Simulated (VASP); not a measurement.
# Al2O3 (R-3) in VASP: a series of runs

The runs below take Al2O3 through core levels, band structure, with PBEsol, r2SCAN, PBE, revPBE, BLYP.

Program: VASP 6.6.1. These are calculated values, not measurements. Logs are shortened: lines on timing, memory, paths and dates and some standing lists are left out, and cuts for length are marked.

### Step 1. The crystal as given

The structure is trigonal, space group R-3 (No. 148). The conventional cell has a = 4.798 Å, b = 4.798 Å, c = 13.388 Å, α = 90.00°, β = 90.00°, γ = 120.00°. Al (site symmetry 3) has 6 O at 1.83 to 2.00 Å as nearest neighbours. Al (site symmetry -3) has 6 O at 1.92 Å as nearest neighbours. Al (site symmetry -3) is surrounded by 6 O at 1.91 Å. O (site symmetry 1) has 4 Al at 1.83 to 2.00 Å as nearest neighbours.

Measurements of this composition are mostly on another form, of space group No. 167.

### Step 2. Core levels, PBEsol

Contents of INCAR:

```
ALGO     = Normal         # electronic algorithm
EDIFF    = 1E-6           # SCF threshold, eV
ENCUT    = 520            # plane-wave cutoff, eV
GGA      = PS             # functional
ICORELEVEL= 1            
ISIF     = 2              # what is computed and relaxed
ISMEAR   = 0              # smearing method
LASPH    = True           # aspherical terms in the spheres
LCHARG   = False          # write CHGCAR
LREAL    = False          # projectors in reciprocal space
LWAVE    = False          # write WAVECAR
NELM     = 100            # most SCF steps
PREC     = Accurate       # precision mode
SIGMA    = 0.02           # smearing width, eV
```

Contents of KPOINTS:

```
k-points
0
Gamma
  5 5 5
```

Contents of POSCAR:

```
Al2O3
1.0
    2.3988000139      1.3849478338      4.4627087000
   -2.3988000139      1.3849478338      4.4627087000
    0.0000000000     -2.7698956675      4.4627087000
Al O
4 6
Direct
    0.6931981500      0.6931981500      0.6931981500
    0.3068018500      0.3068018500      0.3068018500
    0.5000000000      0.5000000000      0.5000000000
    0.0000000000      0.0000000000      0.0000000000
    0.1079725200      0.3960377100      0.7203614700
    0.2796385300      0.8920274800      0.6039622900
    0.6039622900      0.2796385300      0.8920274800
    0.3960377100      0.7203614700      0.1079725200
    0.7203614700      0.1079725200      0.3960377100
    0.8920274800      0.6039622900      0.2796385300
```

Potentials or basis: VASP PAW PBE potentials, release 64 (Al, O).

Run with:

```
cat potpaw_PBE.64/Al/POTCAR potpaw_PBE.64/O/POTCAR > POTCAR
mpirun -np 1 vasp_std > vasp.out
```

OUTCAR:

```text
EDIFF = 1E-6
   ENCUT = 520
   GGA = PS
   ISIF = 2
   ISMEAR = 0
   LASPH = True
   LREAL = False
   NELM = 100
   PREC = Accurate

 ion  position               nearest neighbor table
   1  0.693  0.693  0.693-   5 1.83   8 1.83   9 1.83  10 2.00   6 2.00   7 2.00   3 2.59   4 2.79
                             4 2.79   4 2.79   2 2.86   2 2.86   2 2.86   3 3.35   3 3.35   3 3.35
   2  0.307  0.307  0.307-  10 1.83   7 1.83   6 1.83   5 2.00   9 2.00   8 2.00   3 2.59   4 2.79
                             4 2.79   4 2.79   1 2.86   1 2.86   1 2.86   3 3.35   3 3.35   3 3.35
   3  0.500  0.500  0.500-   7 1.92   8 1.92   6 1.92   9 1.92   5 1.92  10 1.92   1 2.59   2 2.59
                             2 3.35   1 3.35   2 3.35   2 3.35   1 3.35   1 3.35
   4  0.000  0.000  0.000-   7 1.91   8 1.91   6 1.91   9 1.91   5 1.91  10 1.91   1 2.79   1 2.79
                             2 2.79   2 2.79   1 2.79   2 2.79
   5  0.108  0.396  0.720-   1 1.83   4 1.91   3 1.92   2 2.00
   6  0.280  0.892  0.604-   2 1.83   4 1.91   3 1.92   1 2.00
   7  0.604  0.280  0.892-   2 1.83   4 1.91   3 1.92   1 2.00
   8  0.396  0.720  0.108-   1 1.83   4 1.91   3 1.92   2 2.00
   9  0.720  0.108  0.396-   1 1.83   4 1.91   3 1.92   2 2.00
  10  0.892  0.604  0.280-   2 1.83   4 1.91   3 1.92   1 2.00

  LATTYP: Found a trigonal (rhomboedric) cell.
 ALAT       =     5.2524366679
 COS(alpha) =     0.5828459811

  Lattice vectors:

 A1 = (   2.3988000139,   1.3849478338,   4.4627087000)
 A2 = (  -2.3988000139,   1.3849478338,   4.4627087000)
 A3 = (   0.0000000000,  -2.7698956675,   4.4627087000)

Analysis of symmetry for initial positions (statically):
=====================================================================
 Subroutine PRICEL returns:
 Original cell was already a primitive cell.

 Routine SETGRP: Setting up the symmetry group for a
 trigonal (rhombohedral) supercell.

 Subroutine GETGRP returns: Found  6 space group operations
 (whereof  6 operations were pure point group operations)
 out of a pool of 12 trial point group operations.

The static configuration has the point symmetry S_6 .

Analysis of symmetry for dynamics (positions and initial velocities):
=====================================================================
 Subroutine PRICEL returns:
 Original cell was already a primitive cell.

 Routine SETGRP: Setting up the symmetry group for a
 trigonal (rhombohedral) supercell.

 Subroutine GETGRP returns: Found  6 space group operations
 (whereof  6 operations were pure point group operations)
 out of a pool of 12 trial point group operations.

The dynamic configuration has the point symmetry S_6 .

 Subroutine INISYM returns: Found  6 space group operations
 (whereof  6 operations are pure point group operations),
 and found     1 'primitive' translations

----------------------------------------------------------------------------------------

                                     Primitive cell

  volume of cell :      88.9564

  direct lattice vectors                    reciprocal lattice vectors
     2.398800014  1.384947834  4.462708700     0.208437551  0.120341476  0.074693052
    -2.398800014  1.384947834  4.462708700    -0.208437551  0.120341476  0.074693052
     0.000000000 -2.769895668  4.462708700     0.000000000 -0.240682952  0.074693052

  length of vectors
     5.252436668  5.252436668  5.252436668     0.252006618  0.252006618  0.252006618

  position of ions in fractional coordinates (direct lattice)
     0.693198150  0.693198150  0.693198150
     0.306801850  0.306801850  0.306801850
     0.500000000  0.500000000  0.500000000
     0.000000000  0.000000000  0.000000000
     0.107972520  0.396037710  0.720361470
     0.279638530  0.892027480  0.603962290
     0.603962290  0.279638530  0.892027480
     0.396037710  0.720361470  0.107972520
     0.720361470  0.107972520  0.396037710
     0.892027480  0.603962290  0.279638530

  ion indices of the primitive-cell ions
   primitive index   ion index
                 1           1
                 2           2
                 3           3
                 4           4
                 5           5
                 6           6
                 7           7
                 8           8
                 9           9
                10          10

----------------------------------------------------------------------------------------

 KPOINTS: k-points

Automatic generation of k-mesh.
 Grid dimensions read from file:
 generate k-points for:    5    5    5

 Generating k-lattice:

  Cartesian coordinates                     Fractional coordinates (reciprocal lattice)
     0.041687510  0.024068295  0.014938610     0.200000000  0.000000000  0.000000000
    -0.041687510  0.024068295  0.014938610     0.000000000  0.200000000  0.000000000
     0.000000000 -0.048136590  0.014938610     0.000000000  0.000000000  0.200000000

  Length of vectors
     0.050401324  0.050401324  0.050401324

  Shift w.r.t. Gamma in fractional coordinates (k-lattice)
     0.000000000  0.000000000  0.000000000

 Subroutine IBZKPT returns following result:
 ===========================================

 Found     23 irreducible k-points:

 Following reciprocal coordinates:
            Coordinates               Weight
  0.000000  0.000000  0.000000      1.000000
  0.200000  0.000000  0.000000      6.000000
  0.400000  0.000000  0.000000      6.000000
  0.200000  0.200000  0.000000      6.000000
  0.400000  0.200000  0.000000      6.000000
 -0.400000 -0.000000 -0.200000      6.000000
[... 15 lines left out ...]
  0.400000  0.400000  0.400000      2.000000
 -0.400000  0.400000  0.400000      6.000000
   k-points           NKPTS =     23   k-points in BZ     NKDIM =     23   number of bands    NBANDS=     30
   number of dos      NEDOS =    301   number of ions     NIONS =     10
   total plane-waves  NPLWV =  64000
   dimension x,y,z NGX =    40 NGY =   40 NGZ =   40
   dimension x,y,z NGXF=    80 NGYF=   80 NGZF=   80
   ions per type =               4   6
   NGX,Y,Z   is equivalent  to a cutoff of  12.66, 12.66, 12.66 a.u.
   NGXF,Y,Z  is equivalent  to a cutoff of  25.32, 25.32, 25.32 a.u.
 SYSTEM =  unknown system
   PREC   = accura    normal or accurate (medium, high low for compatibility)
   ISTART =      0    job   : 0-new  1-cont  2-samecut
   ICHARG =      2    charge: 1-file 2-atom 10-const
   ISPIN  =      1    spin polarized calculation?
   LNONCOLLINEAR =      F non collinear calculations
   LSORBIT =      F    spin-orbit coupling
   LASPH  =      T    aspherical Exc in radial PAW
   ENCUT  =  520.0 eV  38.22 Ry    6.18 a.u.   9.77  9.77  9.77*2*pi/ulx,y,z
   NELM   =    100;   NELMIN=  2; NELMDL= -5     # of ELM steps
   EDIFF  = 0.1E-05   stopping-criterion for ELM
   LREAL  =      F    real-space projection
   EDIFFG = 0.1E-04   stopping-criterion for IOM
   NSW    =      0    number of steps for IOM
   IBRION =     -1    ionic relax: 0-MD 1-quasi-New 2-CG
   NFREE  =      0    steps in history (QN), initial steepest desc. (CG)
   ISIF   =      2    stress and relaxation
   ISYM   =      2    0-nonsym 1-usesym 2-fastsym
   POTIM  = 0.5000    time-step for ionic-motion
   TEBEG  =    0.0;   TEEND  =   0.0 temperature during run
   PSTRESS=    0.0 pullay stress
   NELECT =      48.0000    total number of electrons
   NUPDOWN=      -1.0000    fix difference up-down
   EMIN   =  10.00;   EMAX   =-10.00  energy-range for DOS
   EFERMI =   0.00;   METHOD = LEGACY
   ISMEAR =     0;   SIGMA  =   0.02  broadening in eV -4-tet -1-fermi 0-gaus
   EFERMI_NEDOS =   21; number of points for ismear=-14 and -15
   IALGO  =     38    algorithm
   IMIX   =      4    mixing-type and parameters
     AMIX     =   0.40;   BMIX     =  1.00
     AMIX_MAG =   1.60;   BMIX_MAG =  1.00
  volume/ion in A,a.u.               =       8.90        60.03
  Fermi-wavevector in a.u.,A,eV,Ry     =   1.332793  2.518614 24.168548  1.776338
  Thomas-Fermi vector in A             =   2.461701
   LORBIT       =      0    0 simple, 1 ext, 2 COOP (PROOUT), +10 PAW based schemes
   GGA     = PS    functional components
   LHFCALC =     F    Hartree Fock is set to
   AEXX    =    0.0000 exact exchange contribution
   IVDW    =     0    specifies the selected vdW correction
   LEPSILON=     F    determine dielectric tensor
   LRPA    =     F    only Hartree local field effects (RPA)
 non-spin polarized calculation
 Gauss-broadening in eV      SIGMA  =   0.02
  energy-cutoff  :      520.00
  volume of cell :       88.96
 maximum number of plane-waves:      2416
   NGX = 19   NGY = 19   NGZ = 19

 number of electron      47.9999997 magnetization

 Free energy of the ion-electron system (eV)
  ---------------------------------------------------
  ext. energy  EPLUGINS =         0.00000000
  ---------------------------------------------------
  free energy    TOTEN  =       -77.91276559 eV

  energy without entropy =      -77.91276559  energy(sigma->0) =      -77.91276559

 the core state eigenenergies are
   1-  1s  -1497.7519  2s    -94.9395  2p    -56.3978
   2-  1s  -1497.7519  2s    -94.9395  2p    -56.3978
   3-  1s  -1498.2127  2s    -95.1486  2p    -56.6179
   4-  1s  -1497.9649  2s    -95.0088  2p    -56.4733
   5-  1s   -498.2770
   6-  1s   -498.2770
   7-  1s   -498.2770
   8-  1s   -498.2770
   9-  1s   -498.2770
  10-  1s   -498.2770

 E-fermi :   5.4472     XC(G=0): -11.5933

 val. band max:        5.3384437369   @ k =   0.2000   0.2000   0.2000
 cond. band min:      11.3097206325   @ k =   0.0000   0.0000   0.0000
 fundamental gap:      5.9712768956
 Fermi energy:         5.4472362517

 k-point     1 :       0.0000    0.0000    0.0000
  band No.  band energies     occupation
      1     -13.8512      2.00000
      2     -11.4133      2.00000
      3     -11.0629      2.00000
      4     -11.0629      2.00000
      5     -11.0498      2.00000
      6     -11.0498      2.00000
[... 22 lines left out ...]
     29      16.9134      0.00000
     30      16.9454      0.00000

 k-point     2 :       0.2000    0.0000    0.0000
  band No.  band energies     occupation
      1     -13.6523      2.00000
      2     -11.5644      2.00000
      3     -11.2920      2.00000
      4     -11.2676      2.00000
      5     -10.9590      2.00000
      6     -10.9000      2.00000
[... 22 lines left out ...]
     29      16.5795      0.00000
     30      16.9426      0.00000

 k-point     3 :       0.4000    0.0000    0.0000
  band No.  band energies     occupation
      1     -13.1158      2.00000
      2     -12.2517      2.00000
      3     -11.4166      2.00000
      4     -11.2364      2.00000
      5     -10.9560      2.00000
      6     -10.8920      2.00000
[... 157 lines left out ...]
 k-point     8 :       0.4000    0.0000   -0.2000
  band No.  band energies     occupation
      1     -12.7673      2.00000
      2     -12.3981      2.00000
      3     -11.8037      2.00000
      4     -11.1095      2.00000
      5     -11.0371      2.00000
      6     -10.8566      2.00000
[... 22 lines left out ...]
     29      15.8507      0.00000
     30      16.5264      0.00000

 k-point     9 :      -0.2000    0.2000    0.0000
  band No.  band energies     occupation
      1     -13.3152      2.00000
      2     -11.8016      2.00000
      3     -11.6964      2.00000
      4     -11.1376      2.00000
      5     -10.9651      2.00000
      6     -10.9042      2.00000
      7      -1.0634      2.00000
      8      -0.4576      2.00000
      9      -0.0974      2.00000
     10       0.3415      2.00000
     11       0.5678      2.00000
     12       1.7142      2.00000
     13       2.1629      2.00000
     14       2.7795      2.00000
     15       3.1278      2.00000

------------------------ aborting loop because EDIFF is reached ----------------------------------------

  FORCE on cell =-STRESS in cart. coord.  units (eV):
  Direction    XX          YY          ZZ          XY          YZ          ZX
  --------------------------------------------------------------------------------------
  -------------------------------------------------------------------------------------
  Total        1.6593550      1.6593550      1.5892697      0.0000000      0.0000000      0.0000000
  in kB       29.8863346     29.8863346     28.6240404      0.0000004      0.0000000      0.0000000
  external PRESSURE =      29.4655699 kB  Pullay stress =       0.0000000 kB

 VOLUME and BASIS-vectors are now :
 -----------------------------------------------------------------------------
  energy-cutoff  :      520.00
  volume of cell :       88.96
      direct lattice vectors                 reciprocal lattice vectors
     2.398800014  1.384947834  4.462708700     0.208437551  0.120341476  0.074693052
    -2.398800014  1.384947834  4.462708700    -0.208437551  0.120341476  0.074693052
     0.000000000 -2.769895668  4.462708700     0.000000000 -0.240682952  0.074693052

 POSITION                                       TOTAL-FORCE (eV/Angst)
 -----------------------------------------------------------------------------------
      0.00000      0.00000      9.28062         0.000000      0.000000      0.021536
      0.00000      0.00000      4.10750         0.000000     -0.000000     -0.021536
      0.00000      0.00000      6.69406        -0.000000     -0.000000     -0.000000
      0.00000      0.00000      0.00000         0.000000     -0.000000     -0.000000
     -0.69101     -1.29730      5.46401         0.066019     -0.032907      0.138701
     -1.46900     -0.05022      7.92411         0.004511     -0.073627     -0.138701
      0.77799     -1.24708      7.92411         0.061508      0.040720     -0.138701
     -0.77799      1.24708      5.46401        -0.061508     -0.040720      0.138701
      1.46900      0.05022      5.46401        -0.004511      0.073627      0.138701
      0.69101      1.29730      7.92411        -0.066019      0.032907     -0.138701
 -----------------------------------------------------------------------------------
    total drift:                               -0.000000      0.000000     -0.000000

  FREE ENERGIE OF THE ION-ELECTRON SYSTEM (eV)
  ---------------------------------------------------
  free  energy   TOTEN  =       -77.9127655921 eV

  energy  without entropy=      -77.9127655921  energy(sigma->0) =      -77.91276559
```

Run time: 37 s. Hardware: 1 thread of Intel Xeon 6975P-C (Granite Rapids), shared host; peak memory 0.23 GiB.

What came out:

```
Free energy            : -77.9128 eV
Pressure               : 2.9 GPa
Largest force          : 0.157 eV/Å
Band gap on the k mesh : 5.97 eV, indirect (least direct gap 5.99 eV)
```

Forces in eV/Å, atoms in the order of the input:
```
Al   0.000  0.000  0.022
Al   0.000  0.000 -0.022
Al   0.000  0.000  0.000
Al   0.000  0.000  0.000
O    0.066 -0.033  0.139
O    0.005 -0.074 -0.139
O    0.062  0.041 -0.139
O   -0.062 -0.041  0.139
O   -0.005  0.074  0.139
O   -0.066  0.033 -0.139
```

Core levels (eV, on the scale of the bands):
```csv
atom,levels
1 Al,"1s -1497.8, 2s -94.9, 2p -56.4"
2 Al,"1s -1497.8, 2s -94.9, 2p -56.4"
3 Al,"1s -1498.2, 2s -95.1, 2p -56.6"
4 Al,"1s -1498.0, 2s -95.0, 2p -56.5"
5 O,1s -498.3
6 O,1s -498.3
```

Caveat: the PAW data sets were made with another functional, which shifts forces and pressure a little; an odd mesh through Γ misses points on the zone boundary, where band edges often lie.

[end of part 1 of 3]
